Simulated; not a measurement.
**ZrTi: what symmetry allows forces and stress to be**

```yaml
crystal:
  lattice:
    - [3.19443, -0.03112, 0.00974]
    - [-0.03112, 3.19443, -0.00974]
    - [0.01314, -0.01314, 4.28852]
  atoms:
    - { symbol: Zr, position: [0.52360, 0.47640, 0.52579] }
    - { symbol: Ti, position: [0.97640, 0.02360, 0.97421] }
```

The calculation used an electronic-structure code, DFT PBEsol, scalar-relativistic, plane waves, PAW.

Cutoff 420 eV; k points 12×12×8 on the computed 2-atom cell (Γ-centred); Gaussian smearing, width 0.10 eV; no spin polarisation.

This distorted cell has space group Cm, with 2 operations.

Q: Without a calculation: in which directions can each atom feel a force?

A: A force must be left unchanged by every operation that keeps its atom in place, so it lies in the space that those operations leave fixed. Atoms that the group maps onto each other feel forces of one size.
```json
{"atom": "Zr1", "site symmetry": "m", "operations at the site": "2", "equivalent to atom": "1", "allowed force (Cartesian)": "in the plane normal to (0.71, 0.71, 0.00)"}
{"atom": "Ti2", "site symmetry": "m", "operations at the site": "2", "equivalent to atom": "2", "allowed force (Cartesian)": "in the plane normal to (0.71, 0.71, 0.00)"}
```

That leaves 4 independent force components of 6, tied by 2 conditions that the forces sum to zero, so 2 remain. A relaxation in this cell that keeps the symmetry moves the atoms in these directions alone.

Q: And the stress tensor?

A: It must be invariant under the point group, which leaves 4 independent components: xx = yy. Further linear relations between components hold in this frame.

Q: Do the computed values obey this?

A: Yes. Forces (eV/Å):
```
Zr1 -0.433  0.433 -0.813
Ti2  0.433 -0.433  0.813
```

Stress (GPa, compression positive, xx yy zz yz xz xy): -8.60 -8.60 -6.68 -0.41 0.41 -0.79. The program imposes the same operations on density, forces and stress, so this confirms the analysis and is no independent test of the calculation.

Spin polarisation was left out, and a magnetic state may lie lower.

Cost: the PBEsol single point behind this (2 atoms in its input) needed 19 s on one thread (processor not recorded). Launch command: `dft run input.yaml --threads 1 --pin off --max-ram 1331MiB --backend cpu --events-out ev --progress --plain --runs-dir out`. The program was a development build.
